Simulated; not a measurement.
TiCo: the effect of functional

Crystal: TiCo.

```
Co Ti
1.0
     2.96607    0.00000    0.00000
     0.00000    2.96607    0.00000
     0.00000    0.00000    2.96607
Co Ti
1 1
Direct
  0.50000 0.50000 0.50000
  0.00000 0.00000 0.00000
```

The cell comes from a database or a generator and needn't be the stable form of this composition.

The cell isn't the ideal one: volume scaled by 0.98.

Alike in all runs:

- Program: an electronic-structure code
- Task: single point
- Potentials or basis: all-electron LAPW, scalar-relativistic
- Basis error allowed: 0.001 eV/atom
- k mesh: 9 × 9 × 9
- Occupations: fermi-dirac, width 0.05 eV
- Spin: collinear spin, ferromagnetic start
- Starting moments: [2.0, 1.0] μB

```csv
functional,cutoff,pressure (GPa),moment (μB)
LDA,283 eV (chosen from the basis error),?,?
PBEsol,283 eV (chosen from the basis error),-5.0,0.69
r2SCAN,284 eV (chosen from the basis error),4.0,0.87
```

Question: What does the run with functional LDA give?

Answer: Pressure -11.7 GPa; moment 0.47 μB.

Caveats: the starting moments weren't kept (some runs).

Wall times with 2 atoms in the input: LDA single point, 3.9 s; PBEsol single point, 4.5 s; r2SCAN single point, 11 s. They ran on 2 threads of AMD EPYC 9R45 (Zen 5). This isn't a like-for-like benchmark. The hosts were shared, and the program was a development build.
